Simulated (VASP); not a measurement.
The system is MnCl2 (Scacchite).

```
Mn Cl
1.0
     1.84300    1.06406    5.82333
    -1.84300    1.06406    5.82333
     0.00000   -2.12811    5.82333
Mn Cl
1 2
Cartesian
  0.0000 0.0000 0.0000
  0.0000 0.0000 13.1025
  0.0000 0.0000 4.3675
```

| Item | Value |
| --- | --- |
| Program | VASP 6.6.1 |
| Task | single point |
| Functional | PBEsol |
| Potentials or basis | VASP PAW PBE potentials, release 64 (Mn_pv, Cl) |
| Cutoff | 900 eV |
| k mesh | 11 × 11 × 11 |
| Occupations | gaussian, width 0.05 eV |
| Spin | collinear spin, ferromagnetic start |
| Starting moments | [4.0, 0.0, 0.0] μB |

On this cell: pressure -3.3 GPa; largest force 0.695 eV/Å; net moment 5.00 μB per cell; site moments Mn +4.46; Cl +0.09 μB; band gap on the k mesh 1.64 eV, indirect (least direct gap 1.65 eV).

The same run follows on a disturbed copy (grid = ENCUT=900 k=11x11x11 ISMEAR=0 SIGMA=0.05 PREC=Accurate EDIFF=1e-08 LREAL=False ADDGRID=False LASPH=True; atoms moved at random, drawn with an rms of 0.1 Å):

```
Mn Cl
1.0
     1.84300    1.06406    5.82333
    -1.84300    1.06406    5.82333
     0.00000   -2.12811    5.82333
Mn Cl
1 2
Direct
  0.00503 0.00104 0.00373
  0.73648 0.76030 0.75380
  0.26904 0.23714 0.25725
```

What changes?

The energy moves by -12.5 meV/atom; pressure -2.3 GPa; largest force 0.510 eV/Å; net moment 5.00 μB per cell; site moments Mn +4.45; Cl +0.10 μB; band gap on the k mesh 1.51 eV, indirect (least direct gap 1.58 eV).

Forces on the atoms (eV/Å):
```
Mn  -0.014 -0.019 -0.105
Cl   0.102  0.014 -0.397
Cl  -0.088  0.005  0.502
```

Stress tensor (GPa, compression positive):
```
-2.42 -0.01  0.55
-0.01 -2.43  0.02
 0.55  0.02 -2.04
```

Caveats: the PAW data sets were made with another functional, which shifts forces and pressure a little; an odd mesh through Γ misses points on the zone boundary, where band edges often lie; the cell's inner coordinates are idealised or old, which leaves forces on the atoms; a cell with one magnetic atom can't hold antiferromagnetic order, which such compounds often take.

Timing: of two timed runs behind this (PBEsol single point; inputs of 3 atoms), the shorter took 19 min of wall time and the longer 88 min, on one MPI rank of Intel Xeon Platinum 8559C (Emerald Rapids). Launch command: `mpirun -np 1 vasp_std > vasp.out`. The hosts were shared with other jobs, which can slow a run.
